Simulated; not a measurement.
MgO2, 3 atoms in the cell. The structure is trigonal, space group R-3m (No. 166). Conventional cell: a = 3.210 Å, b = 3.210 Å, c = 10.482 Å, α = 90.00°, β = 90.00°, γ = 120.00°. Mg (site symmetry -3m) is surrounded by 6 O at 2.11 Å. O (site symmetry 3m) has 1 O at 1.49 Å as nearest neighbours. The cell comes from a database or a generator and needn't be the stable form of this composition.

```yaml
Program: an electronic-structure code
Task: relaxation of cell and atoms
Functional: PBEsol
Potentials_or_basis: all-electron LAPW, scalar-relativistic
Basis_error_allowed: 0.002 eV/atom
k_mesh: 10 × 10 × 10
Occupations: fermi-dirac, width 0.05 eV
Spin: no spin polarisation
```

Potentials or basis: all-electron LAPW, scalar-relativistic.

Launch:

```console
$ dft run input.yaml --threads 2 --pin off --max-ram 8192MiB --backend cpu --events-out ev --progress --plain --runs-dir out
```

Hardware: 2 threads of Intel(R) Xeon(R) Platinum 8259CL CPU @ 2.50GHz (Skylake/Cascade Lake), with other jobs on the host.

Problem. How long does it take, and how much memory?

Solution. Wall time 52 s on 2 threads of Intel(R) Xeon(R) Platinum 8259CL CPU @ 2.50GHz (Skylake/Cascade Lake) (shared host), peak memory 0.65 GiB. Counts: scf iterations 22, plane waves 1003, k points 116, bands 17, ion steps 5.
